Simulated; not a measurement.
SnSe with Te replacing Se: field gradients at two levels of theory

Cell: a supercell of SnSe (space group Pnma) built from a Materials Project structure (computed, not necessarily an observed phase), with the ions relaxed around the defect (PBE).

```xyz
32
Lattice="11.6645 0.0000 0.0000 0.0000 8.2525 0.0000 0.0000 0.0000 9.4018" Properties=species:S:1:pos:R:3 pbc="T T T"
Sn    7.2033    3.0973    1.7663
Sn    7.2177    3.1053    6.4837
Sn    7.2033    7.2183    1.7663
Sn    7.2177    7.2103    6.4837
Sn   10.2381    1.0316    4.1192
Sn   10.2748    1.0316    8.8229
Sn   10.2728    5.1578    4.1120
Sn   10.2556    5.1578    8.8227
Sn    4.5657    1.0316    3.0144
Sn    4.4510    1.0316    7.6317
Sn    4.4400    5.1578    2.9272
Sn    4.4891    5.1578    7.6332
Sn    1.3909    3.1851    0.4721
Sn    1.4024    3.1040    5.2911
Sn    1.3909    7.1305    0.4721
Sn    1.4024    7.2116    5.2911
Te    1.6303    1.0316    2.4939
Se    1.7024    1.0316    7.1395
Se    1.6930    5.1578    2.4133
Se    1.7324    5.1578    7.1678
Se    7.4888    1.0316    4.6277
Se    7.5261    1.0316    9.3093
Se    7.5324    5.1578    4.6131
Se    7.5122    5.1578    9.3034
Se    4.1412    3.0931    0.0895
Se    4.1548    3.1214    4.8242
Se    4.1412    7.2225    0.0895
Se    4.1548    7.1942    4.8242
Se    9.9361    3.0973    2.2536
Se    9.9670    3.0965    6.9582
Se    9.9361    7.2184    2.2536
Se    9.9670    7.2191    6.9582
```

Atoms are numbered from 1 in the order listed; like atoms form one site, named after its first atom.

First run. Computed with an electronic-structure code: DFT, PBE, plane waves and PAW, scalar-relativistic, 420 eV cutoff, Γ-centred 2×3×2 k-points, Fermi–Dirac smearing 0.01 eV.

| site | atom | V_zz (10²¹ V/m²) | η |
| --- | --- | --- | --- |
| Sn1 | 1 | -10.65 | 0.26 |
| Sn2 | 2 | -10.03 | 0.34 |
| Sn5 | 5 | -8.95 | 0.24 |
| Sn6 | 6 | -9.90 | 0.35 |
| Sn7 | 7 | -10.38 | 0.31 |
| Sn8 | 8 | -10.06 | 0.38 |
| Sn9 | 9 | -9.58 | 0.29 |
| Sn10 | 10 | -10.04 | 0.41 |
| Sn12 | 12 | -10.01 | 0.43 |
| Sn13 | 13 | -9.66 | 0.46 |
| Te | 17 | -8.53 | 0.76 |
| Se19 | 19 | -6.67 | 0.92 |
| Se20 | 20 | -7.01 | 0.26 |
| Se25 | 25 | -5.96 | 0.28 |

Second run. The same atoms and settings, except that the functional is r2SCAN and the cutoff is 500 eV.

Question: What does the second run give?

Answer: 

```json
{"site": "Sn1", "atom": "1", "V_zz": "-11.80", "η": "0.25", "change of V_zz": "-1.15"}
{"site": "Sn2", "atom": "2", "V_zz": "-11.20", "η": "0.32", "change of V_zz": "-1.17"}
{"site": "Sn5", "atom": "5", "V_zz": "-10.13", "η": "0.23", "change of V_zz": "-1.18"}
{"site": "Sn6", "atom": "6", "V_zz": "-11.10", "η": "0.33", "change of V_zz": "-1.20"}
{"site": "Sn7", "atom": "7", "V_zz": "-11.55", "η": "0.30", "change of V_zz": "-1.17"}
{"site": "Sn8", "atom": "8", "V_zz": "-11.23", "η": "0.36", "change of V_zz": "-1.17"}
{"site": "Sn9", "atom": "9", "V_zz": "-10.75", "η": "0.25", "change of V_zz": "-1.17"}
{"site": "Sn10", "atom": "10", "V_zz": "-11.24", "η": "0.38", "change of V_zz": "-1.20"}
{"site": "Sn12", "atom": "12", "V_zz": "-11.20", "η": "0.40", "change of V_zz": "-1.19"}
{"site": "Sn13", "atom": "13", "V_zz": "-10.86", "η": "0.43", "change of V_zz": "-1.20"}
{"site": "Te", "atom": "17", "V_zz": "-8.91", "η": "0.67", "change of V_zz": "-0.38"}
{"site": "Se19", "atom": "19", "V_zz": "-7.10", "η": "0.87", "change of V_zz": "-0.43"}
{"site": "Se20", "atom": "20", "V_zz": "-7.46", "η": "0.22", "change of V_zz": "-0.45"}
{"site": "Se25", "atom": "25", "V_zz": "-6.55", "η": "0.25", "change of V_zz": "-0.59"}
```

The largest change of V_zz is on Sn6, from -9.90 to -11.10. In per cent, |V_zz| changes by +11 to +13 on Sn, +5 on Te, +6 to +10 on Se (all sites that start above 0.5). The table leaves out 10 of the 24 sites, with |V_zz| up to 11.16; their tensors move by 1.19 at most along any direction. The statements above cover all sites. Isomer shifts (Sn against SnO₂, from the density at the nucleus and a line fitted to measured compounds for each functional; the lines scatter by about 0.1 mm/s, so smaller changes between functionals mean little): Sn1 3.27 → 3.31 mm/s; Sn2 3.30 → 3.33 mm/s; Sn5 3.32 → 3.35 mm/s; Sn6 3.31 → 3.34 mm/s; Sn7 3.29 → 3.33 mm/s, among others.

The defect repeats with the cell of 32 atoms, so it feels its images: sites between two images don't show the values beside a lone defect, and zeros or small values of η there can come from the images' arrangement. Se and Sn carry a gradient in the pure host already, so the values there aren't the defect's effect alone. The relaxation keeps the site symmetry m of the start, so the impurity can move only within its mirror plane; a start off the site could end lower. Without spin–orbit coupling the gradients at and beside Te can be off by some per cent, at some sites by more.
For the second run: With these PAW files V_zz is typically within 2 to 3 % of all-electron values, but misses above 10 % occur on Sn.

Of two timed runs behind this (inputs of 32 atoms), the shorter needed 4 min of wall time and the longer 7 min, on 4 threads of Intel Xeon Platinum 8259CL (Skylake/Cascade Lake). Launch command: `dft run input.yaml --threads 4 --pin off --max-ram 8192MiB --backend cpu --events-out ev --progress --plain --runs-dir out`. The machines were shared with other jobs. The program was a development build.
